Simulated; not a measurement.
**How InRh stores the work of compression**

Theory: DFT PBEsol, scalar-relativistic, plane waves, PAW. (420 eV cutoff, 14×14×14 k-mesh, Gaussian smearing of 0.10 eV, no spin polarisation)

The relaxed crystal:

```
In Rh
1.0
     3.18916    0.00000    0.00000
     0.00000    3.18916    0.00000
     0.00000    0.00000    3.18916
In Rh
1 1
Direct
  0.50000 0.50000 0.50000
  0.00000 0.00000 0.00000
```

Cell and atoms were relaxed at each target pressure within the start's symmetry (Pm-3m), at zero temperature; other phases can be more stable under pressure. H = E + PV with P the target; E is the free energy at the smearing used, whose derivative the pressure is, per atom and counted from zero pressure.

| P (GPa) | V (Å³/atom) | E − E0 (meV) | H − H0 (meV) |
| --- | --- | --- | --- |
| 0 | 16.218 | 0.0 | 0.0 |
| 3 | 15.958 | 2.3 | 301.1 |
| 8 | 15.561 | 15.7 | 792.7 |
| 15 | 15.095 | 48.9 | 1462.0 |
| 30 | 14.306 | 157.7 | 2836.5 |
| 60 | 13.206 | 459.2 | 5404.9 |

Q: Thermodynamics gives dH/dP = V along a relaxed path. Integrate V over P by the trapezoid rule and compare with the computed enthalpies.

A: With 1 eV/Å³ = 160.22 GPa, each step adds the mean volume times ΔP / 160.22:
```tsv
P (GPa)	∫V dP (meV)	H − H0 (meV)	difference (meV)
3	301.2	301.1	0.1
8	793.0	792.7	0.4
15	1462.7	1462.0	0.7
30	2839.0	2836.5	2.5
60	5414.8	5404.9	9.9
```

V(P) curves upward, so the trapezoid rule runs high; integrating a smooth curve through the same points (P as a polynomial of degree 4 in ln V) puts that excess at about 9.2 meV at 60 GPa, against the 9.9 meV found.

Q: At 60 GPa, how much of the enthalpy change is stored energy and how much is the PV term?

A: E rises by 459 meV/atom and PV is 60 × 13.206 / 160.22 = 4946 meV/atom, so PV makes 92 % of ΔH. So between rival structures at high pressure a small difference in volume can outweigh the difference in energy: 1 % of this volume is worth 49.5 meV/atom at this pressure.

Q: What bulk modulus do the lowest pressures give?

A: From the pressures that the runs reached, -3.05 GPa (16.515 Å³) and 2.92 GPa (15.958 Å³), B = −ΔP/Δln V = 5.97 / 0.0343 = 174 GPa, a mean over that range.

Time and hardware: 7 of the runs behind this (inputs of 2 atoms) needed 6.2 to 19 s of wall time each (median 14 s), on one thread of Arm Neoverse V1 or Arm Neoverse V2. For example: PBEsol cell relaxation, 19 s. Launch command: `dft run input.yaml --threads 1 --pin off --max-ram 2560MiB --backend cpu --events-out ev --progress --plain --runs-dir out`. The hosts were shared with other jobs. The program was a development build.
